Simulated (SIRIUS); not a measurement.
Input of a SIRIUS 7.12.0 run:

The input sirius.json:

```json
{
  "control": {
    "processing_unit": "cpu",
    "std_evp_solver_name": "lapack",
    "gen_evp_solver_name": "lapack",
    "verbosity": 2,
    "print_forces": true,
    "ortho_rf": true,
    "use_second_variation": true,
    "rmt_max": 3.0,
    "num_bands_to_print": 24,
    "save_wf": true
  },
  "parameters": {
    "electronic_structure_method": "full_potential_lapwlo",
    "xc_functionals": ["XC_GGA_X_B88", "XC_GGA_C_LYP"],
    "core_relativity": "dirac",
    "valence_relativity": "iora",
    "num_fv_states": 38,
    "smearing": "fermi_dirac",
    "smearing_width": 0.0018374661,
    "pw_cutoff": 26,
    "gk_cutoff": 5.07,
    "lmax_apw": 12,
    "lmax_rho": 8,
    "lmax_pot": 8,
    "num_mag_dims": 0,
    "auto_rmt": 0,
    "ngridk": [5, 5, 2],
    "shiftk": [0, 0, 0],
    "num_dft_iter": 80,
    "energy_tol": 1e-07,
    "density_tol": 1e-05,
    "use_symmetry": true
  },
  "settings": {"tol_ne": 1e-10},
  "iterative_solver": {"type": "exact"},
  "mixer": {"type": "anderson", "beta": 0.5, "max_history": 8},
  "unit_cell": {
    "lattice_vectors": [[4.4307463581, -3.2378567419, 0.0], [4.4307463581, 3.2378567419, 0.0], [-1.6262120467, 0.0, 9.5609491272]],
    "atom_types": ["Cu", "O"],
    "atom_files": {"Cu": "Cu.json", "O": "O.json"},
    "atoms": {
      "Cu": [[0.4968, 0.0032, 0.5], [0.0032, 0.4968, 0.0]],
      "O": [[0.4056, 0.5714, 0.7537], [0.5714, 0.4056, 0.2537]]
    }
  }
}
```

Cu.json

```json
{
  "name": "copper",
  "symbol": "Cu",
  "number": 29,
  "mass": 63.546,
  "rmin": 1e-06,
  "rmt": 2.13,
  "nrmt": 800,
  "rinf": 15.61,
  "core": "1s2s2p",
  "valence": [
    {"basis": [{"enu": 0.04, "dme": 0, "n": 0, "auto": 0}, {"enu": 0.04, "dme": 1, "n": 0, "auto": 0}]},
    {"l": 0, "n": 1, "basis": [{"enu": 0.14, "dme": 0, "n": 0, "auto": 0}]},
    {"l": 1, "n": 2, "basis": [{"enu": 0.14, "dme": 0, "n": 0, "auto": 0}]},
    {"l": 2, "n": 3, "basis": [{"enu": 0.14, "dme": 0, "n": 0, "auto": 0}]},
    {"l": 3, "n": 4, "basis": [{"enu": 0.14, "dme": 0, "n": 0, "auto": 0}]}
  ],
  "lo": [
    {"l": 0, "basis": [{"enu": 0.14, "dme": 0, "n": 0, "auto": 0}, {"enu": 0.14, "dme": 1, "n": 0, "auto": 0}]},
    {
      "l": 0,
      "basis": [{"enu": -3.8659, "dme": 0, "n": 3, "auto": 1}, {"enu": -3.8659, "dme": 1, "n": 3, "auto": 1}]
    },
    {
      "l": 0,
      "basis": [{"enu": -3.8659, "dme": 1, "n": 3, "auto": 1}, {"enu": 0.14, "dme": 0, "n": 0, "auto": 0}]
    },
    {"l": 0, "basis": [{"enu": 0.14, "dme": 0, "n": 0, "auto": 0}, {"enu": 3.6666, "dme": 0, "n": 0, "auto": 0}]},
    {"l": 1, "basis": [{"enu": 0.14, "dme": 0, "n": 0, "auto": 0}, {"enu": 0.14, "dme": 1, "n": 0, "auto": 0}]},
    {
      "l": 1,
      "basis": [{"enu": -2.3253, "dme": 0, "n": 3, "auto": 1}, {"enu": -2.3253, "dme": 1, "n": 3, "auto": 1}]
    },
    {
      "l": 1,
      "basis": [{"enu": -2.3253, "dme": 1, "n": 3, "auto": 1}, {"enu": 0.14, "dme": 0, "n": 0, "auto": 0}]
    },
    {"l": 1, "basis": [{"enu": 0.14, "dme": 0, "n": 0, "auto": 0}, {"enu": 4.1956, "dme": 0, "n": 0, "auto": 0}]},
    {"l": 2, "basis": [{"enu": 0.14, "dme": 0, "n": 0, "auto": 0}, {"enu": 0.14, "dme": 1, "n": 0, "auto": 0}]},
    {"l": 2, "basis": [{"enu": 0.14, "dme": 1, "n": 0, "auto": 0}, {"enu": 0.14, "dme": 2, "n": 0, "auto": 0}]},
    {"l": 2, "basis": [{"enu": 0.14, "dme": 0, "n": 0, "auto": 0}, {"enu": 3.5785, "dme": 0, "n": 0, "auto": 0}]},
    {"l": 3, "basis": [{"enu": 0.14, "dme": 0, "n": 0, "auto": 0}, {"enu": 0.14, "dme": 1, "n": 0, "auto": 0}]},
    {"l": 3, "basis": [{"enu": 0.14, "dme": 0, "n": 0, "auto": 0}, {"enu": 3.9752, "dme": 0, "n": 0, "auto": 0}]}
  ],
  "free_atom": [... radial grid and density of the free atom, the start of the SCF ...]
}
```

File O.json:

```json
{
  "name": "oxygen",
  "symbol": "O",
  "number": 8,
  "mass": 15.9994,
  "rmin": 1e-06,
  "rmt": 1.42,
  "nrmt": 800,
  "rinf": 11.55,
  "core": "1s",
  "valence": [
    {"basis": [{"enu": 0.04, "dme": 0, "n": 0, "auto": 0}, {"enu": 0.04, "dme": 1, "n": 0, "auto": 0}]},
    {"l": 0, "n": 1, "basis": [{"enu": -0.0771, "dme": 0, "n": 0, "auto": 0}]},
    {"l": 1, "n": 2, "basis": [{"enu": 0.14, "dme": 0, "n": 0, "auto": 0}]},
    {"l": 2, "n": 3, "basis": [{"enu": 0.14, "dme": 0, "n": 0, "auto": 0}]},
    {"l": 3, "n": 4, "basis": [{"enu": 0.14, "dme": 0, "n": 0, "auto": 0}]}
  ],
  "lo": [
    {
      "l": 0,
      "basis": [{"enu": -0.0771, "dme": 0, "n": 0, "auto": 0}, {"enu": -0.0771, "dme": 1, "n": 0, "auto": 0}]
    },
    {
      "l": 0,
      "basis": [{"enu": -0.0771, "dme": 1, "n": 0, "auto": 0}, {"enu": -0.0771, "dme": 2, "n": 0, "auto": 0}]
    },
    {
      "l": 0,
      "basis": [{"enu": -0.0771, "dme": 0, "n": 0, "auto": 0}, {"enu": 5.8741, "dme": 0, "n": 0, "auto": 0}]
    },
    {"l": 1, "basis": [{"enu": 0.14, "dme": 0, "n": 0, "auto": 0}, {"enu": 0.14, "dme": 1, "n": 0, "auto": 0}]},
    {"l": 1, "basis": [{"enu": 0.14, "dme": 1, "n": 0, "auto": 0}, {"enu": 0.14, "dme": 2, "n": 0, "auto": 0}]},
    {"l": 1, "basis": [{"enu": 0.14, "dme": 0, "n": 0, "auto": 0}, {"enu": 6.9839, "dme": 0, "n": 0, "auto": 0}]},
    {"l": 2, "basis": [{"enu": 0.14, "dme": 0, "n": 0, "auto": 0}, {"enu": 0.14, "dme": 1, "n": 0, "auto": 0}]},
    {"l": 2, "basis": [{"enu": 0.14, "dme": 1, "n": 0, "auto": 0}, {"enu": 0.14, "dme": 2, "n": 0, "auto": 0}]},
    {"l": 2, "basis": [{"enu": 0.14, "dme": 0, "n": 0, "auto": 0}, {"enu": 7.8766, "dme": 0, "n": 0, "auto": 0}]},
    {"l": 3, "basis": [{"enu": 0.14, "dme": 0, "n": 0, "auto": 0}, {"enu": 0.14, "dme": 1, "n": 0, "auto": 0}]}
  ],
  "free_atom": [... radial grid and density of the free atom, the start of the SCF ...]
}
```

The input sirius_start.json:

```json
{
  "control": {
    "processing_unit": "cpu",
    "std_evp_solver_name": "lapack",
    "gen_evp_solver_name": "lapack",
    "verbosity": 1,
    "print_forces": false,
    "ortho_rf": true,
    "use_second_variation": true,
    "rmt_max": 3.0,
    "num_bands_to_print": 24,
    "save_wf": false
  },
  "parameters": {
    "electronic_structure_method": "full_potential_lapwlo",
    "xc_functionals": ["XC_LDA_X", "XC_LDA_C_PW"],
    "core_relativity": "dirac",
    "valence_relativity": "iora",
    "num_fv_states": 38,
    "smearing": "fermi_dirac",
    "smearing_width": 0.0055123983,
    "pw_cutoff": 26,
    "gk_cutoff": 4.06,
    "lmax_apw": 12,
    "lmax_rho": 8,
    "lmax_pot": 8,
    "num_mag_dims": 0,
    "auto_rmt": 0,
    "ngridk": [2, 2, 1],
    "shiftk": [0, 0, 0],
    "num_dft_iter": 30,
    "energy_tol": 0.01,
    "density_tol": 0.05,
    "use_symmetry": true
  },
  "settings": {"tol_ne": 1e-10},
  "iterative_solver": {"type": "exact"},
  "mixer": {"type": "anderson", "beta": 0.5, "max_history": 8},
  "unit_cell": {
    "lattice_vectors": [[4.4307463581, -3.2378567419, 0.0], [4.4307463581, 3.2378567419, 0.0], [-1.6262120467, 0.0, 9.5609491272]],
    "atom_types": ["Cu", "O"],
    "atom_files": {"Cu": "Cu.json", "O": "O.json"},
    "atoms": {
      "Cu": [[0.4968, 0.0032, 0.5], [0.0032, 0.4968, 0.0]],
      "O": [[0.4056, 0.5714, 0.7537], [0.5714, 0.4056, 0.2537]]
    }
  }
}
```

Potentials or basis: all-electron FP-LAPW, apw+lo standard.

Launch:

```bash
$ OMP_NUM_THREADS=2 sirius.scf --input=sirius_start.json --output=start.json
$ OMP_NUM_THREADS=2 sirius.scf --input=sirius.json --output=output.json --task=1
```

Task: What does it give for the largest force?

Result: 0.795 eV/Å.

Task: Estimate the band gap on the k mesh.

Result: None (metal or under the smearing width).

Forces in eV/Å, atoms in the order of the input:
```
Cu  -0.665 -0.364  0.240
Cu  -0.665  0.364  0.240
O    0.670 -0.319 -0.245
O    0.670  0.319 -0.245
```

Caveat: the k mesh is coarse (spacing up to 0.62 Å⁻¹), so the values aren't converged; the run has no spin polarisation; semilocal functionals often make such compounds metallic where correlation or magnetic order opens a gap, which also shifts bond lengths. With open d or f shells a metallic result of BLYP can be an artefact of self-interaction; +U or a hybrid may open a gap.

Cost: the BLYP single point behind this (4 atoms in its input) took 2.2 min of wall time on 2 threads of Arm Neoverse V2. The host was shared with other jobs.
